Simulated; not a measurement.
A crystal relaxed with r2SCAN in a plane-wave code has space group I-4 (No. 82) and a = 5.573 Å, c = 10.901 Å.

```tsv
atom	site	x	y	z
Xx	2c	0.0000	0.5000	0.2500
Xx	2b	0.5000	0.5000	0.0000
Zn	2a	0.0000	0.0000	0.0000
Se	8g	0.2614	0.2488	0.1313
```

r2SCAN gives a direct gap of 2.87 eV at Γ. With HSE06 the gap is 3.30 eV and direct, at Γ. Meshes: r2SCAN 6×6×6, HSE06 4×4×4.

Task: Which element is Xx?
A. Al
B. B
C. Ga
D. Tl

Result: A. Xx is Al: Al2ZnSe4 (started from an entry of an open crystallographic database). Al has 4 Se at 2.40 Å; Zn has 4 Se at 2.47 Å; Se has 2 Al at 2.40 Å and 1 Zn at 2.47 Å.

Spin-unpolarised throughout; all numbers are computed.

The runs are scalar-relativistic, without spin-orbit coupling.

The meshes of the hybrids are coarse, so their gaps aren't converged to the digits shown.

Run times: 6 timed runs behind this (inputs of 7 atoms) took 23 s to 1.8 min of wall time each (median 56 s), on 2 threads of AMD EPYC 7R13 (Zen 3), plus one NVIDIA H100 GPU for 2 of the runs. The hosts were shared, and the program was a development build.
